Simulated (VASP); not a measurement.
Input of a VASP 6.6.1 run:

File INCAR:

```
PREC = Accurate
ENCUT = 600
EDIFF = 1E-6
ISMEAR = -1
SIGMA = 0.05
LREAL = False
LASPH = True
NELM = 60
ALGO = Normal
ISIF = 3
LWAVE = False
LCHARG = False
GGA = PE
IVDW = 202
IBRION = 2
NSW = 60
EDIFFG = -0.005
```

The input KPOINTS:

```
regular mesh
0
Gamma
  5 5 5
```

POSCAR

```
WCl6
1.0
    3.0440000000      1.7574542194      5.5600000000
   -3.0440000000      1.7574542194      5.5600000000
    0.0000000000     -3.5149084388      5.5600000000
W Cl
1 6
Direct
    0.0000000000      0.0000000000      0.0000000000
    0.3750000000      0.0800000000      0.7850000000
    0.7850000000      0.3750000000      0.0800000000
    0.0800000000      0.7850000000      0.3750000000
    0.6250000000      0.9200000000      0.2150000000
    0.2150000000      0.6250000000      0.9200000000
    0.9200000000      0.2150000000      0.6250000000
```

Potentials or basis: VASP PAW PBE potentials, release 64 (W_sv, Cl).

Launch:

```sh
$ cat potpaw_PBE.64/W_sv/POTCAR potpaw_PBE.64/Cl/POTCAR > POTCAR
$ mpirun -np 1 vasp_std > vasp.out
```

Question: Predict the dispersion energy per atom.

Answer: -0.145 eV.

Question: Predict the band gap on the k mesh.

Answer: 1.70 eV, indirect (least direct gap 1.82 eV).

Question: What does it give for the relaxed cell?

Answer: a = 6.717 Å, b = 6.717 Å, c = 6.717 Å, α = 55.06°, β = 55.06°, γ = 55.06°.

The path:
```tsv
step	energy change (eV)	largest force (eV/Å)	pressure (GPa)	volume (Å³)
1	0.0000	1.5358	6.27	178.47
2	0.3576	1.7860	-6.90	205.49
3	-0.3128	0.2568	-0.40	188.51
4	-0.3133	0.2387	-0.15	188.05
5	-0.3131	0.2351	-0.04	187.85
6	-0.3328	0.1251	0.03	187.86
7	-0.3376	0.0236	0.10	187.85
8	-0.3378	0.0355	0.09	187.85
9	-0.3386	0.0450	-0.04	188.27
10	-0.3389	0.0535	-0.10	188.45
11	-0.3392	0.0744	-0.21	188.82
12	-0.3395	0.0702	-0.20	188.85
13	-0.3402	0.0584	-0.16	188.96
14	-0.3414	0.0351	-0.09	189.18
15	-0.3427	0.0208	0.06	189.61
16	-0.3428	0.0426	0.14	189.82
17	-0.3433	0.0139	0.01	190.36
18	-0.3433	0.0108	-0.01	190.43
19	-0.3434	0.0056	-0.04	190.57
20	-0.3433	0.0064	-0.04	190.53
21	-0.3433	0.0082	-0.02	190.48
22	-0.3433	0.0075	-0.02	190.50
23	-0.3433	0.0069	-0.03	190.52
24	-0.3434	0.0076	-0.02	190.48
25	-0.3434	0.0116	0.00	190.36
26	-0.3434	0.0141	0.01	190.30
27	-0.3435	0.0094	-0.01	190.29
28	-0.3435	0.0059	-0.04	190.26
29	-0.3436	0.0050	-0.04	190.18
30	-0.3437	0.0027	-0.02	189.94
31	-0.3437	0.0079	0.01	189.47
32	-0.3437	0.0054	0.00	189.65
33	-0.3437	0.0050	0.01	189.67
```

Caveat: spin-orbit coupling is left out, which moves the levels of the heavy elements; an odd mesh through Γ misses points on the zone boundary, where band edges often lie.

The VASP run behind this (7 atoms in its input) needed 30 min of wall time on one MPI rank of Intel Xeon 6975P-C (Granite Rapids). The host was shared, so the time is rough.
